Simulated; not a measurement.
**How far is PAW off for KSnSb?**

```
K Sn Sb
1.0
     4.35000    0.00000    0.00000
    -2.17500    3.76721    0.00000
     0.00000    0.00000   13.14100
K Sn Sb
2 2 2
Direct
  0.33333 0.66667 0.70180
  0.66667 0.33333 0.20180
  0.00000 0.00000 0.00000
  0.00000 0.00000 0.50000
  0.33333 0.66667 0.39230
  0.66667 0.33333 0.89230
```

Atoms are numbered in the order listed.

The cell is COD entry 1008470, as deposited and not checked against the literature; nothing was relaxed.

Spin–orbit coupling is left out, though it moves levels of the heavy atoms by tenths of an eV or more.

All numbers are computed: DFT, PBE, PAW with the program's default frozen-core files, scalar-relativistic; DFT, PBE, all-electron PAW with datasets made for the crystal, scalar-relativistic; DFT, PBE, all-electron LAPW, scalar-relativistic.

For PAW: a Γ-centred 7×7×2 k mesh, Fermi–Dirac smearing of 0.08 eV, cutoff 420 eV, no spin polarisation. The crystal-made all-electron datasets (AE datasets) take a cutoff of 240 eV at this cell. LAPW targets a basis error of 1 meV/atom. The runs share mesh, smearing and spin set-up. Plane-wave (PAW) pressures include the program's estimate of the Pulay term.

Stress and pressure are positive in compression.

Levels count from the top of the valence band.

| quantity | PAW | AE datasets | LAPW |
| --- | --- | --- | --- |
| pressure (GPa) | 1.68 | 1.69 | 1.69 |
| stress xx (GPa) | 1.87 | 1.87 | 1.87 |
| stress zz (GPa) | 1.31 | 1.31 | 1.31 |
| force on Sn3, z (eV/Å) | 0.293 | 0.293 | 0.292 |
| force on Sb5, z (eV/Å) | -0.290 | -0.290 | -0.290 |
| band gap (eV) | 0.384 | 0.387 | 0.387 |
| highest filled level at Γ (eV) | -0.039 | -0.039 | -0.039 |
| lowest empty level at Γ (eV) | 0.384 | 0.387 | 0.387 |
| highest filled level at A (eV) | -0.598 | -0.595 | -0.595 |
| lowest empty level at A (eV) | 0.865 | 0.868 | 0.868 |

PAW's pressure differs from the LAPW value by about 0.01 GPa or less. Datasets made for the crystal and LAPW share parts of one code, so their agreement isn't an independent check.

Time and hardware: 3 timed runs behind this (inputs of 6 atoms) took 30 to 57 s of wall time each, on 2 threads (processor not recorded). The program was a development build.
